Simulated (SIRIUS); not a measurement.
# Ga2AsP (R3m) in SIRIUS: a series of runs

The runs below take Ga2AsP through equation of state, with LDA.

All numbers are computed with SIRIUS 7.12.0; they aren't measurements. Logs are shortened: lines on timing, memory, paths and dates and some standing lists are left out, and cuts for length are marked. The log counts tension as positive stress, the text compression.

## 1. The structure

It takes space group R3m (No. 160, trigonal). Conventional cell: a = 3.930 Å, b = 3.930 Å, c = 19.252 Å, α = 90.00°, β = 90.00°, γ = 120.00°. As (site symmetry 3m) is surrounded by 4 Ga at 2.42 to 2.45 Å. Around Ga (site symmetry 3m) lie 1 P at 2.36 Å and 3 As at 2.42 Å. Around Ga (site symmetry 3m) lie 3 P at 2.39 Å and 1 As at 2.45 Å. P (site symmetry 3m) has 4 Ga at 2.36 to 2.39 Å as nearest neighbours.

The cell comes from a database or a generator and needn't be the stable form of this composition.

## 2. Equation of state, LDA, 20.17 Å³/atom (volume scaled by 0.94)

sirius.json reads:

```json
{
  "control": {
    "processing_unit": "cpu",
    "std_evp_solver_name": "lapack",
    "gen_evp_solver_name": "lapack",
    "verbosity": 2,
    "print_forces": false,
    "ortho_rf": true,
    "use_second_variation": true,
    "rmt_max": 3.0,
    "num_bands_to_print": 24,
    "save_wf": true
  },
  "parameters": {
    "electronic_structure_method": "full_potential_lapwlo",
    "xc_functionals": ["XC_LDA_X", "XC_LDA_C_PW"],
    "core_relativity": "dirac",
    "valence_relativity": "iora",
    "num_fv_states": 48,
    "smearing": "fermi_dirac",
    "smearing_width": 0.0018374661,
    "pw_cutoff": 20,
    "gk_cutoff": 3.84,
    "lmax_apw": 10,
    "lmax_rho": 8,
    "lmax_pot": 8,
    "num_mag_dims": 0,
    "auto_rmt": 0,
    "ngridk": [8, 8, 8],
    "shiftk": [0, 0, 0],
    "num_dft_iter": 80,
    "energy_tol": 1e-07,
    "density_tol": 1e-05,
    "use_symmetry": true
  },
  "settings": {"tol_ne": 1e-10},
  "iterative_solver": {"type": "exact"},
  "mixer": {"type": "anderson", "beta": 0.5, "max_history": 8},
  "unit_cell": {
    "lattice_vectors": [
      [3.6377112769, 2.1002335849, 11.8793164095],
      [-3.6377112769, 2.1002335849, 11.8793164095],
      [0.0, -4.2004671698, 11.8793164095]
    ],
    "atom_types": ["As", "Ga", "P"],
    "atom_files": {"As": "As.json", "Ga": "Ga.json", "P": "P.json"},
    "atoms": {
      "As": [[0.87506653, 0.87506653, 0.87506653]],
      "Ga": [[0.49750896, 0.49750896, 0.49750896], [0.0024443, 0.0024443, 0.0024443]],
      "P": [[0.37498022, 0.37498022, 0.37498022]]
    }
  }
}
```

As.json reads:

```json
{
  "name": "arsenic",
  "symbol": "As",
  "number": 33,
  "mass": 74.9216,
  "rmin": 1e-06,
  "rmt": 2.19,
  "nrmt": 800,
  "rinf": 15.07,
  "core": "1s2s2p",
[... 15 lines left out ...]
    },
    {
      "l": 0,
      "basis": [{"enu": -6.6408, "dme": 0, "n": 3, "auto": 1}, {"enu": -6.6408, "dme": 1, "n": 3, "auto": 1}]
    },
    {
      "l": 0,
      "basis": [{"enu": -0.0114, "dme": 0, "n": 0, "auto": 0}, {"enu": 2.4906, "dme": 0, "n": 0, "auto": 0}]
    },
    {"l": 1, "basis": [{"enu": 0.11, "dme": 0, "n": 0, "auto": 0}, {"enu": 0.11, "dme": 1, "n": 0, "auto": 0}]},
[... 5 lines left out ...]
      "l": 1,
      "basis": [{"enu": -4.5909, "dme": 1, "n": 3, "auto": 1}, {"enu": 0.11, "dme": 0, "n": 0, "auto": 0}]
    },
    {"l": 1, "basis": [{"enu": 0.11, "dme": 0, "n": 0, "auto": 0}, {"enu": 3.9465, "dme": 0, "n": 0, "auto": 0}]},
    {"l": 2, "basis": [{"enu": 0.11, "dme": 0, "n": 0, "auto": 0}, {"enu": 0.11, "dme": 1, "n": 0, "auto": 0}]},
    {
      "l": 2,
      "basis": [{"enu": -1.1985, "dme": 0, "n": 3, "auto": 1}, {"enu": -1.1985, "dme": 1, "n": 3, "auto": 1}]
    },
    {
      "l": 2,
      "basis": [{"enu": -1.1985, "dme": 1, "n": 3, "auto": 1}, {"enu": 0.11, "dme": 0, "n": 0, "auto": 0}]
    },
    {"l": 2, "basis": [{"enu": 0.11, "dme": 0, "n": 0, "auto": 0}, {"enu": 4.4469, "dme": 0, "n": 0, "auto": 0}]},
    {"l": 3, "basis": [{"enu": 0.11, "dme": 0, "n": 0, "auto": 0}, {"enu": 0.11, "dme": 1, "n": 0, "auto": 0}]},
    {"l": 3, "basis": [{"enu": 0.11, "dme": 0, "n": 0, "auto": 0}, {"enu": 3.7379, "dme": 0, "n": 0, "auto": 0}]}
  ],
  "free_atom": [... radial grid and density of the free atom, the start of the SCF ...]
}
```

Ga.json reads:

```json
{
  "name": "gallium",
  "symbol": "Ga",
  "number": 31,
  "mass": 69.723,
  "rmin": 1e-06,
  "rmt": 2.19,
[... 18 lines left out ...]
    },
    {
      "l": 0,
      "basis": [{"enu": -5.1943, "dme": 1, "n": 3, "auto": 1}, {"enu": 0.0421, "dme": 0, "n": 0, "auto": 0}]
    },
    {
      "l": 0,
      "basis": [{"enu": 0.0421, "dme": 0, "n": 0, "auto": 0}, {"enu": 3.3781, "dme": 0, "n": 0, "auto": 0}]
    },
    {"l": 1, "basis": [{"enu": 0.11, "dme": 0, "n": 0, "auto": 0}, {"enu": 0.11, "dme": 1, "n": 0, "auto": 0}]},
[... 5 lines left out ...]
      "l": 1,
      "basis": [{"enu": -3.4108, "dme": 1, "n": 3, "auto": 1}, {"enu": 0.11, "dme": 0, "n": 0, "auto": 0}]
    },
    {"l": 1, "basis": [{"enu": 0.11, "dme": 0, "n": 0, "auto": 0}, {"enu": 3.9465, "dme": 0, "n": 0, "auto": 0}]},
    {"l": 2, "basis": [{"enu": 0.11, "dme": 0, "n": 0, "auto": 0}, {"enu": 0.11, "dme": 1, "n": 0, "auto": 0}]},
    {
      "l": 2,
      "basis": [{"enu": -0.5041, "dme": 0, "n": 3, "auto": 1}, {"enu": -0.5041, "dme": 1, "n": 3, "auto": 1}]
    },
    {
      "l": 2,
      "basis": [{"enu": -0.5041, "dme": 1, "n": 3, "auto": 1}, {"enu": 0.11, "dme": 0, "n": 0, "auto": 0}]
    },
    {"l": 2, "basis": [{"enu": 0.11, "dme": 0, "n": 0, "auto": 0}, {"enu": 4.4469, "dme": 0, "n": 0, "auto": 0}]},
    {"l": 3, "basis": [{"enu": 0.11, "dme": 0, "n": 0, "auto": 0}, {"enu": 0.11, "dme": 1, "n": 0, "auto": 0}]},
    {"l": 3, "basis": [{"enu": 0.11, "dme": 0, "n": 0, "auto": 0}, {"enu": 3.7379, "dme": 0, "n": 0, "auto": 0}]}
  ],
  "free_atom": [... radial grid and density of the free atom, the start of the SCF ...]
}
```

P.json reads:

```json
{
  "name": "phosphorus",
  "symbol": "P",
  "number": 15,
  "mass": 30.973762,
  "rmin": 1e-06,
  "rmt": 2.1,
  "nrmt": 800,
  "rinf": 15.16,
  "core": "1s",
  "valence": [
    {"basis": [{"enu": 0.01, "dme": 0, "n": 0, "auto": 0}, {"enu": 0.01, "dme": 1, "n": 0, "auto": 0}]},
    {"l": 0, "n": 1, "basis": [{"enu": 0.0055, "dme": 0, "n": 0, "auto": 0}]},
    {"l": 1, "n": 2, "basis": [{"enu": 0.11, "dme": 0, "n": 0, "auto": 0}]},
    {"l": 2, "n": 3, "basis": [{"enu": 0.11, "dme": 0, "n": 0, "auto": 0}]},
    {"l": 3, "n": 4, "basis": [{"enu": 0.11, "dme": 0, "n": 0, "auto": 0}]}
  ],
  "lo": [
    {
      "l": 0,
      "basis": [{"enu": 0.0055, "dme": 0, "n": 0, "auto": 0}, {"enu": 0.0055, "dme": 1, "n": 0, "auto": 0}]
    },
    {
      "l": 0,
      "basis": [{"enu": 0.0055, "dme": 1, "n": 0, "auto": 0}, {"enu": 0.0055, "dme": 2, "n": 0, "auto": 0}]
    },
    {
      "l": 0,
      "basis": [{"enu": -6.0406, "dme": 0, "n": 2, "auto": 1}, {"enu": -6.0406, "dme": 1, "n": 2, "auto": 1}]
    },
    {
      "l": 0,
      "basis": [{"enu": 0.0055, "dme": 0, "n": 0, "auto": 0}, {"enu": 2.7266, "dme": 0, "n": 0, "auto": 0}]
    },
    {"l": 1, "basis": [{"enu": 0.11, "dme": 0, "n": 0, "auto": 0}, {"enu": 0.11, "dme": 1, "n": 0, "auto": 0}]},
    {
      "l": 1,
      "basis": [{"enu": -4.2588, "dme": 0, "n": 2, "auto": 1}, {"enu": -4.2588, "dme": 1, "n": 2, "auto": 1}]
    },
    {
      "l": 1,
      "basis": [{"enu": -4.2588, "dme": 1, "n": 2, "auto": 1}, {"enu": 0.11, "dme": 0, "n": 0, "auto": 0}]
    },
    {"l": 1, "basis": [{"enu": 0.11, "dme": 0, "n": 0, "auto": 0}, {"enu": 4.2823, "dme": 0, "n": 0, "auto": 0}]},
    {"l": 2, "basis": [{"enu": 0.11, "dme": 0, "n": 0, "auto": 0}, {"enu": 0.11, "dme": 1, "n": 0, "auto": 0}]},
    {"l": 2, "basis": [{"enu": 0.11, "dme": 1, "n": 0, "auto": 0}, {"enu": 0.11, "dme": 2, "n": 0, "auto": 0}]},
    {"l": 2, "basis": [{"enu": 0.11, "dme": 0, "n": 0, "auto": 0}, {"enu": 3.6474, "dme": 0, "n": 0, "auto": 0}]},
    {"l": 3, "basis": [{"enu": 0.11, "dme": 0, "n": 0, "auto": 0}, {"enu": 0.11, "dme": 1, "n": 0, "auto": 0}]}
  ],
  "free_atom": [... radial grid and density of the free atom, the start of the SCF ...]
}
```

sirius_start.json reads:

```json
{
  "control": {
    "processing_unit": "cpu",
    "std_evp_solver_name": "lapack",
    "gen_evp_solver_name": "lapack",
    "verbosity": 1,
    "print_forces": false,
    "ortho_rf": true,
    "use_second_variation": true,
    "rmt_max": 3.0,
    "num_bands_to_print": 24,
    "save_wf": false
  },
  "parameters": {
    "electronic_structure_method": "full_potential_lapwlo",
    "xc_functionals": ["XC_LDA_X", "XC_LDA_C_PW"],
    "core_relativity": "dirac",
    "valence_relativity": "iora",
    "num_fv_states": 48,
    "smearing": "fermi_dirac",
    "smearing_width": 0.0055123983,
    "pw_cutoff": 20,
    "gk_cutoff": 3.07,
    "lmax_apw": 10,
    "lmax_rho": 8,
    "lmax_pot": 8,
    "num_mag_dims": 0,
    "auto_rmt": 0,
    "ngridk": [3, 3, 3],
    "shiftk": [0, 0, 0],
    "num_dft_iter": 30,
    "energy_tol": 0.01,
    "density_tol": 0.05,
    "use_symmetry": true
  },
  "settings": {"tol_ne": 1e-10},
  "iterative_solver": {"type": "exact"},
  "mixer": {"type": "anderson", "beta": 0.5, "max_history": 8},
  "unit_cell": {
    "lattice_vectors": [
      [3.6377112769, 2.1002335849, 11.8793164095],
      [-3.6377112769, 2.1002335849, 11.8793164095],
      [0.0, -4.2004671698, 11.8793164095]
    ],
    "atom_types": ["As", "Ga", "P"],
    "atom_files": {"As": "As.json", "Ga": "Ga.json", "P": "P.json"},
    "atoms": {
      "As": [[0.87506653, 0.87506653, 0.87506653]],
      "Ga": [[0.49750896, 0.49750896, 0.49750896], [0.0024443, 0.0024443, 0.0024443]],
      "P": [[0.37498022, 0.37498022, 0.37498022]]
    }
  }
}
```

Potentials or basis: all-electron FP-LAPW, apw+lo standard.

On the command line:

```bash
> OMP_NUM_THREADS=2 sirius.scf --input=sirius_start.json --output=start.json
> OMP_NUM_THREADS=2 sirius.scf --input=sirius.json --output=output.json --task=1
```

Log:

```text
[info] SIRIUS version : 7.12.0
[info] number of MPI ranks           : 1
[info] MPI grid                      : 1 1
[info] maximum number of OMP threads : 2
[fft] FFT context for density and potential
[fft] =====================================
[fft]   plane wave cutoff                     : 20
[fft]   grid size                             : 90 90 90   total : 729000
[fft]   grid limits                           : -44 45   -44 45   -44 45
[fft]   number of G-vectors within the cutoff : 73473
[fft]   number of G-shells                    : 6738
[fft] FFT context for coarse grid
[fft] =====================================
[fft]   plane wave cutoff                     : 7.68
[fft]   grid size                             : 36 36 36   total : 46656
[fft]   grid limits                           : -17 18   -17 18   -17 18
[fft]   number of G-vectors within the cutoff : 4145
[fft]   number of G-shells                    : 441
[unit cell] lattice vectors
[unit cell]   a1 :       3.6377112769      2.1002335849     11.8793164095
[unit cell]   a2 :      -3.6377112769      2.1002335849     11.8793164095
[unit cell]   a3 :       0.0000000000     -4.2004671698     11.8793164095
[unit cell] reciprocal lattice vectors
[unit cell]   b1 :       0.8636179219      0.4986100397      0.1763060289
[unit cell]   b2 :      -0.8636179219      0.4986100397      0.1763060289
[unit cell]   b3 :      -0.0000000000     -0.9972200794      0.1763060289
[unit cell] unit cell volume :       544.55095729 [a.u.^3]
[unit cell] 1/sqrt(omega)    :         0.04285295
[unit cell] MT volume        :       170.78274461 (31.36%)
[unit cell] IT volume        :       373.76821268 (68.64%)
[unit cell] number of atom types : 3
[... 531 lines left out ...]
[diagonalize] ik:   63   -6.565265   -5.954685   -5.063879   -5.053554   -4.504547   -4.503911   -4.503911   -4.166813   -4.166648   -4.166647   -3.271595   -3.271031   -3.271031   -3.261014   -3.261014   -3.260929   -1.107649   -1.107329   -1.107312   -1.106769   -1.106751   -0.367402   -0.365232   -0.364074
[diagonalize] ik:   64   -6.565265   -5.954685   -5.063879   -5.053554   -4.504547   -4.503911   -4.503911   -4.166813   -4.166648   -4.166648   -3.271596   -3.271031   -3.271031   -3.261013   -3.261013   -3.260929   -1.107668   -1.107317   -1.107317   -1.106775   -1.106775   -0.367216   -0.364607   -0.364607
[generate_core_charge_density] atom class : 0
[generate_core_charge_density]   n,l,k : 1 0 1  energy :        -429.41577274
[generate_core_charge_density]   n,l,k : 2 0 1  energy :         -54.13742198
[generate_core_charge_density]   n,l,k : 2 1 1  energy :         -48.37927462
[generate_core_charge_density]   n,l,k : 2 1 2  energy :         -47.03812557
[generate_core_charge_density] atom class : 1
[generate_core_charge_density]   n,l,k : 1 0 1  energy :        -374.78233274
[generate_core_charge_density]   n,l,k : 2 0 1  energy :         -45.93073990
[generate_core_charge_density]   n,l,k : 2 1 1  energy :         -40.66672665
[generate_core_charge_density]   n,l,k : 2 1 2  energy :         -39.65250837
[generate_core_charge_density] atom class : 2
[generate_core_charge_density]   n,l,k : 1 0 1  energy :        -374.79568745
[... 32 lines left out ...]
[find] valence_eval_sum               :    -154.74967776
[find] core_eval_sum                  :   -3566.51683162
[find] kinetic energy                 :    6605.05984194
[find] enuc                           :   -7839.64607295
[find] <rho|V^{XC}>                   :    -329.23248424
[find] <rho|E^{XC}>                   :    -248.62901073
[find] <mag|B^{XC}>                   :       0.00000000
[find] <rho|V^{H}>                    :   -9997.09386708
[find] smearing (-TS)                 :      -0.00000001
[find] SCF correction                 :       0.00001822
[find] Total energy                   :   -6481.76215706 (Ha),  -12963.52431412 (Ry)
[find] Free energy (E-TS)             :   -6481.76215707 (Ha),  -12963.52431414 (Ry)
[find] band gap (eV)                  :       1.16529630
[find] Efermi                         :       0.21280773
[find] iteration : 8, RMS (target) : 2.2807e-06 (1.0000e-05) , energy difference (target) : 2.5115e-08 (1.0000e-07)
[find] converged after 9 SCF iterations!
[find] Charges and magnetic moments
[find] --------------------------------------------------------------------------------
[find] atom      charge    core leakage
[find] --------------------------------------------------------------------------------
[find]    0   31.063744    0.000000e+00
[find]    1   29.376196    6.975737e-15
[find]    2   29.337352   -6.975737e-15
[find]    3   13.122893    0.000000e+00
[find] total core leakage    : 0.00000000e+00
[find] interstitial charge   : 7.099813
[find] total charge          : 109.999998
[find] Energy
[find] --------------------------------------------------------------------------------
[find] valence_eval_sum               :    -154.74967776
[find] core_eval_sum                  :   -3566.51683162
[find] kinetic energy                 :    6605.05984194
[find] enuc                           :   -7839.64607295
[find] <rho|V^{XC}>                   :    -329.23248424
[find] <rho|E^{XC}>                   :    -248.62901073
[find] <mag|B^{XC}>                   :       0.00000000
[find] <rho|V^{H}>                    :   -9997.09386708
[find] smearing (-TS)                 :      -0.00000001
[find] SCF correction                 :       0.00001822
[find] Total energy                   :   -6481.76215706 (Ha),  -12963.52431412 (Ry)
[find] Free energy (E-TS)             :   -6481.76215707 (Ha),  -12963.52431414 (Ry)
[find] band gap (eV)                  :       1.16529630
[find] Efermi                         :       0.21280773
```

It took 5.6 min on 2 threads of Arm Neoverse V1, shared host; peak memory 1.2 GiB.

Results:

```
Free energy                                       : -176377.7336 eV
Band gap on the k mesh                            : 1.17 eV, indirect (least direct gap 1.18 eV)
All electrons inside the program's atomic spheres : As 31.06; Ga 29.38, 29.34; P 13.12 (radii As 2.19, Ga 2.19, P 2.1 bohr)
```

[end of part 1 of 3]
